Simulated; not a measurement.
Crystal: CdS (Greenockite).

```
Cd S
1.0
     4.15000    0.00000    0.00000
    -2.07500    3.59401    0.00000
     0.00000    0.00000    6.73700
Cd S
2 2
Cartesian
  2.0750 1.1980 3.3685
  0.0000 2.3960 0.0000
  2.0750 1.1980 5.8949
  0.0000 2.3960 2.5264
```

Base run:

| Property | Result |
| --- | --- |
| Program | unnamed code |
| Functional | PBEsol |
| Potentials or basis | all-electron LAPW, scalar-relativistic |
| Cutoff | 227 eV |
| Density cutoff | 908 eV |
| Basis error allowed | 0.002 eV/atom |
| k mesh | 7 × 7 × 4 |
| Occupations | fermi-dirac, width 0.05 eV |
| Spin | no spin polarisation |

Its results: band gap on the k mesh 1.06 eV, direct; pressure -1.0 GPa; largest force 0.065 eV/Å.

Question: After a change of settings the same cell gave: band gap on the k mesh 1.66 eV, direct; pressure 0.7 GPa; largest force 0.071 eV/Å. Which change was it?
A. functional from PBEsol to r2SCAN
B. functional from PBEsol to LDA
C. functional from PBEsol to PBE; basis error allowed from 0.002 eV/atom to 0.001 eV/atom

Answer: A.

r2SCAN gives the wider gap, since meta-GGAs in the generalised Kohn-Sham scheme recover part of the derivative discontinuity.

Not every run made on this cell is shown here.

Wall times with 4 atoms in the input: LDA band structure, 17 s; PBEsol band structure, 17 s; r2SCAN band structure, 18 s; PBE single point, 26 s. They ran on 2 threads of Intel Xeon at 2.6 GHz (Ice Lake) or Intel Xeon at 2.7 GHz. This isn't a like-for-like benchmark. The hosts were shared with other jobs. The program was a development build.
